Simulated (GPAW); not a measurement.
Wanted: an ASE script for a GPAW 26.7.0 run.

* Task: equation of state
* Functional: rSCAN
* Dispersion: D3(BJ)
* Potentials or basis: GPAW PAW data sets (gpaw-data 1.2.1)
* Cutoff: 600 eV
* Basis: pw
* k mesh: 7 × 7 × 7
* Occupations: fermi-dirac, width 0.05 eV
* Spin: no spin polarisation
* Maxiter: 150
* Eos scales: [0.94, 0.96, 0.98, 1.0, 1.02, 1.04, 1.06]

The system is ZnSe (Stilleite).

```
CELL_PARAMETERS angstrom
0.00000 2.83380 2.83380
2.83380 0.00000 2.83380
2.83380 2.83380 0.00000
ATOMIC_POSITIONS crystal
Se 0.75000 0.75000 0.75000
Zn 0.00000 0.00000 0.00000
```

These files were run (other wordings do the same):

run.py

```python
from ase import Atoms
from ase.calculators.mixing import SumCalculator
from ase.eos import EquationOfState
from ase.io import Trajectory
from ase.units import GPa
from dftd3.ase import DFTD3
from gpaw import GPAW, PW

atoms = Atoms(['Se', 'Zn'],
              cell=[[0.0, 2.8338, 2.8338],
                    [2.8338, 0.0, 2.8338],
                    [2.8338, 2.8338, 0.0]],
              scaled_positions=[[0.75, 0.75, 0.75],
                                [0.0, 0.0, 0.0]],
              pbc=True)

traj = Trajectory('eos.traj', 'w')
volumes, energies = [], []
for x in [0.94, 0.96, 0.98, 1.0, 1.02, 1.04, 1.06]:
    a = atoms.copy()
    a.set_cell(atoms.cell * x**(1 / 3), scale_atoms=True)
    calc = GPAW(mode=PW(600),
                xc='MGGA_X_RSCAN+MGGA_C_RSCAN',
                kpts={'size': (7, 7, 7), 'gamma': True},
                occupations={'name': 'fermi-dirac', 'width': 0.05},
                nbands=18,
                convergence={'density': 1e-05, 'energy': 1e-05},
                maxiter=150,
                txt=f'eos-{x:.2f}.txt')
    a.calc = SumCalculator([calc, DFTD3(method='rscan', damping='d3bj')])
    energies.append(a.get_potential_energy())
    volumes.append(a.get_volume())
    p = -a.get_stress()[:3].mean() / GPa
    calc.write(f'eos-{x:.2f}.gpw')
    traj.write(a)
    print(f'{x:.2f} {volumes[-1]:10.4f} A^3 {energies[-1]:14.6f} eV {p:9.3f} GPa', flush=True)

v0, e0, B = EquationOfState(volumes, energies, eos='birchmurnaghan').fit()
print(f'V0 = {v0:.4f} A^3, E0 = {e0:.6f} eV, B0 = {B / GPa:.2f} GPa')
```

Potentials or basis: GPAW PAW data sets (gpaw-data 1.2.1), pw.

Launch:

```bash
$ OMP_NUM_THREADS=1 python run.py
```

It gave:

```json
{
 "Equilibrium volume": "22.18 Å³/atom (rough: see the caveat)",
 "Bulk modulus": "70 GPa (rough)"
}
```

Caveat: the PAW data sets were made with another functional, which shifts forces and pressure a little.

It took 5.9 min on 1 thread of Arm Neoverse V1, on a shared host, peak memory 0.81 GiB.
